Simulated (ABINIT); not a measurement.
# CuCl (P6_3mc) in ABINIT: band structure with r2SCAN

Aim: the band structure of CuCl with r2SCAN.

All numbers are computed with ABINIT 10.8.3 (patched build); they aren't measurements. Logs are shortened: lines on timing, memory, paths and dates and some standing lists are left out, and cuts for length are marked. The log counts tension as positive stress, the text compression.

## 1. The structure

It takes space group P6_3mc (No. 186, hexagonal). Conventional cell: a = 3.910 Å, b = 3.910 Å, c = 6.420 Å, α = 90.00°, β = 90.00°, γ = 120.00°. Cu (site symmetry 3m) is surrounded by 4 Cl at 2.38 to 2.47 Å. Cl (site symmetry 3m) is surrounded by 4 Cu at 2.38 to 2.47 Å.

## 2. Band structure, r2SCAN

The input, run.abi:

```
# Datasets: ground state, then fixed potential
ndtset 2

# Pseudopotentials
pp_dirpath "./"
pseudos "Cu.GGA_PBE-JTH.xml, Cl.GGA_PBE-JTH.xml"

# Structure
acell 7.3888291473 7.3888291473 12.1320417201
rprim
     1.0000000000     0.0000000000     0.0000000000
    -0.5000000000     0.8660254038     0.0000000000
     0.0000000000     0.0000000000     1.0000000000
ntypat 2
znucl 29 17
natom 4
typat 1 1 2 2
xred
     0.6666666667     0.3333333333     0.5000000000
     0.3333333333     0.6666666667     0.0000000000
     0.6666666667     0.3333333333     0.8850000000
     0.3333333333     0.6666666667     0.3850000000

# Plane-wave basis
ecut 31.0
pawecutdg 53.0

# Exchange and correlation
ixc -497498
usekden 1
pawxcdev 0

# Bands and occupations
occopt 3
tsmear 0.05 eV

# SCF cycle
nstep 100

# Output
iomode 3
prtwf 0
prteig 0
prtebands 0
enunit 1
prtden1 1
prtkden1 1

# Dataset 1
kptopt1 1
ngkpt1 7 7 3
nshiftk1 1
shiftk1 0.0 0.0 0.0
nband1 32
tolvrs1 1.0e-7

# Dataset 2: bands along G-M-K-G-A-L-H-A
iscf2 -2
getden2 1
getkden2 1
nband2 38
nbdbuf2 4
tolwfr2 1.0e-11
kptopt2 -7
ndivsm2 5
prteig2 1
kptbounds2
     0.0000000000     0.0000000000     0.0000000000
     0.5000000000     0.0000000000     0.0000000000
     0.3333333333     0.3333333333     0.0000000000
     0.0000000000     0.0000000000     0.0000000000
     0.0000000000     0.0000000000     0.5000000000
     0.5000000000     0.0000000000     0.5000000000
     0.3333333333     0.3333333333     0.5000000000
     0.0000000000     0.0000000000     0.5000000000
```

Potentials or basis: JTH PAW PBE v2.0.

Started as:

```console
$ abinit run.abi > log 2>&1
```

run.abo:

```text
.Version 10.8.3 of ABINIT
 DATASET    1 : space group P6_3 m c (#186); Bravais hP (primitive hexag.)
================================================================================
 Values of the parameters that define the memory need for DATASET  1.
     intxc =       0    ionmov =       0      iscf =      17    lmnmax =      18
     lnmax =       6     mgfft =      64  mpssoang =       3    mqgrid =    3976
     natom =       4  nloc_mem =       2    nspden =       1   nspinor =       1
    nsppol =       1      nsym =      12    n1xccc =       1    ntypat =       2
    occopt =       3   xclevel =       2
       mpw =        4752          nfft =      102400          nkpt =          16
 PAW method is used; the additional fine FFT grid is defined by:
   mgfftf=        80    nfftf =    200000
================================================================================
================================================================================

 DATASET    2 : space group P6_3 m c (#186); Bravais hP (primitive hexag.)
================================================================================
 Values of the parameters that define the memory need for DATASET  2.
     intxc =       0    ionmov =       0      iscf =      -2    lmnmax =      18
     lnmax =       6     mgfft =      64  mpssoang =       3    mqgrid =    3976
     natom =       4  nloc_mem =       2    nspden =       1   nspinor =       1
    nsppol =       1      nsym =      12    n1xccc =       1    ntypat =       2
    occopt =       3   xclevel =       2
       mpw =        4758          nfft =      102400          nkpt =          56
 PAW method is used; the additional fine FFT grid is defined by:
   mgfftf=        80    nfftf =    200000
================================================================================
================================================================================

--------------------------------------------------------------------------------
------------- Echo of variables that govern the present computation ------------
--------------------------------------------------------------------------------
 -outvars: echo values of preprocessed input variables --------
            acell      7.3888291473E+00  7.3888291473E+00  1.2132041720E+01 Bohr
              amu      6.35460000E+01  3.54527000E+01
             ecut      3.10000000E+01 Hartree
           enunit           1
           getden1          0
           getden2          1
          getkden1          0
[... 1103 lines left out ...]
       0.666666666667      0.333333333333      0.500000000000
       0.333333333333      0.666666666667      0.000000000000
       0.666666666667      0.333333333333      0.885000000000
       0.333333333333      0.666666666667      0.385000000000

 cartesian coordinates (angstrom) at end:
    1      1.95499999867721     1.12871977552229     3.20999999782298
    2      0.00000000000000     2.25743955104457     0.00000000000000
    3      1.95499999867721     1.12871977552229     5.68169999614667
    4      0.00000000000000     2.25743955104457     2.47169999832369
 length scales=  7.388829147300  7.388829147300 12.132041720100 bohr
              =  3.909999997354  3.909999997354  6.419999995646 angstroms
 Eigenvalues (   eV  ) for nkpt=  56  k points:
 kpt#   1, nband= 38, wtk=  1.00000, kpt=  0.0000  0.0000  0.0000 (reduced coord)
-111.36028 -111.36027  -67.26095  -67.26095  -67.26090  -67.26090  -67.25844  -67.25816
 -14.25578  -13.89232   -3.15177   -1.74491   -1.74491   -1.68678   -1.68678   -1.49904
   1.91387    1.91387    2.08748    2.08748    2.14921    2.88143    2.88143    3.07829
   3.30096    3.30096    4.05929    6.20870   10.09591   10.32333   10.32333   10.52705
  11.28619   11.28619   13.63970   13.63971   14.91871   15.44376
 kpt#   2, nband= 38, wtk=  1.00000, kpt=  0.0556  0.0000  0.0000 (reduced coord)
-111.36028 -111.36027  -67.26095  -67.26094  -67.26089  -67.26088  -67.25845  -67.25817
 -14.24625  -13.88729   -3.13269   -1.78967   -1.75167   -1.73216   -1.68276   -1.49854
   1.90486    1.91209    2.07803    2.08951    2.15460    2.84178    2.86341    3.06938
   3.23166    3.28637    4.19590    6.31017   10.04573   10.18401   10.37891   10.60175
  11.19368   11.35140   13.37301   13.55933   15.24916   15.55622
 kpt#   3, nband= 38, wtk=  1.00000, kpt=  0.1111  0.0000  0.0000 (reduced coord)
-111.36027 -111.36027  -67.26099  -67.26095  -67.26090  -67.26087  -67.25845  -67.25819
 -14.21848  -13.87292   -3.07674   -1.92134   -1.85244   -1.76760   -1.67479   -1.49820
   1.87933    1.90853    2.05521    2.09486    2.16645    2.73681    2.81261    3.04324
   3.09693    3.24388    4.52163    6.58239    9.73525   10.08153   10.53270   10.69741
[... 305 lines left out ...]
   3.02182    3.02182    5.95810    5.95810    9.17549    9.17549   10.49868   10.49868
  10.79803   10.79803   14.89305   14.89311   15.10164   15.10173
 kpt#  55, nband= 38, wtk=  1.00000, kpt=  0.0303  0.0303  0.5000 (reduced coord)
-111.36028 -111.36028  -67.26093  -67.26093  -67.26093  -67.26093  -67.25834  -67.25834
 -14.07271  -14.07271   -2.44357   -2.44357   -1.73632   -1.73632   -1.71984   -1.71984
   2.01103    2.01103    2.01305    2.01305    2.55970    2.55970    3.03899    3.03899
   3.06333    3.06333    5.73983    5.73983    9.30294    9.30294   10.55925   10.55925
  10.63732   10.63732   15.11450   15.11677   15.24264   15.25641
 kpt#  56, nband= 38, wtk=  1.00000, kpt=  0.0000  0.0000  0.5000 (reduced coord)
-111.36027 -111.36027  -67.26091  -67.26091  -67.26091  -67.26091  -67.25833  -67.25833
 -14.07937  -14.07937   -2.43556   -2.43556   -1.71856   -1.71856   -1.71856   -1.71856
   2.01367    2.01367    2.01367    2.01367    2.56005    2.56005    3.07751    3.07751
   3.07751    3.07751    5.65879    5.65879    9.35012    9.35012   10.58360   10.58360
  10.58360   10.58360   15.29170   15.29170   15.31404   15.57094

== END DATASET(S) ==============================================================
================================================================================

 -outvars: echo values of variables after computation  --------
            acell      7.3888291473E+00  7.3888291473E+00  1.2132041720E+01 Bohr
           etotal1    -4.1140846297E+02
            fcart1     3.7808688810E-27 -3.5294368241E-27  1.0224033679E-03
                      -2.0498686704E-27  3.8765945445E-27  1.0224033679E-03
                      -2.0134265607E-27  2.5090035248E-27 -1.0224033679E-03
                       2.8242635015E-28 -2.8561612452E-27 -1.0224033679E-03
            rprim      1.0000000000E+00  0.0000000000E+00  0.0000000000E+00
                      -5.0000000000E-01  8.6602540380E-01  0.0000000000E+00
                       0.0000000000E+00  0.0000000000E+00  1.0000000000E+00
           strten1     1.4021614328E-04  1.4021614279E-04  1.5806266458E-04
                       0.0000000000E+00  0.0000000000E+00  0.0000000000E+00
           xangst      1.9549999987E+00  1.1287197755E+00  3.2099999978E+00
                       4.8411816211E-17  2.2574395510E+00  0.0000000000E+00
                       1.9549999987E+00  1.1287197755E+00  5.6816999961E+00
                       4.8411816211E-17  2.2574395510E+00  2.4716999983E+00
             xred      6.6666666667E-01  3.3333333333E-01  5.0000000000E-01
                       3.3333333333E-01  6.6666666667E-01  0.0000000000E+00
                       6.6666666667E-01  3.3333333333E-01  8.8500000000E-01
                       3.3333333333E-01  6.6666666667E-01  3.8500000000E-01
 Calculation completed.
```

Run time: 15 min. Hardware: 1 thread of Arm Neoverse V2, shared host; peak memory 0.31 GiB.

Results:

```yaml
Free_energy: -11194.9946 eV
Pressure: -4.3 GPa
Largest_force: 0.053 eV/Å
Band_gap_on_the_k_mesh: 0.76 eV, direct
Band_gap_along_the_path: 0.76 eV, direct
Valence_electrons_inside_the_program's_atomic_spheres: Cu 17.36; Cl 4.34
```

Forces on the atoms (eV/Å):
```
Cu   0.000  0.000  0.053
Cu   0.000  0.000  0.053
Cl   0.000  0.000 -0.053
Cl   0.000  0.000 -0.053
```

Levels at the corners of the path, in eV from the valence-band top:
```tsv
point	band 23	band 24	band 25	band 26	band 27	band 28	band 29	band 30
Γ	-0.42	-0.22	0.00	0.00	0.76	2.91	6.79	7.02
M	-0.98	-0.98	-0.56	-0.56	3.57	4.19	4.96	5.88
K	-0.95	-0.95	-0.76	-0.76	4.85	4.85	4.86	6.61
Γ	-0.42	-0.22	0.00	0.00	0.76	2.91	6.79	7.02
A	-0.22	-0.22	-0.22	-0.22	2.36	2.36	6.05	6.05
L	-0.78	-0.78	-0.76	-0.76	3.57	3.57	5.48	5.48
H	-1.03	-1.03	-0.74	-0.74	4.60	4.60	5.88	5.88
A	-0.22	-0.22	-0.22	-0.22	2.36	2.36	6.05	6.05
```

Caveat: the PAW data sets were made with another functional, which shifts forces and pressure a little. r2SCAN opens gaps a little over a GGA but as a rule still falls short of measured ones.
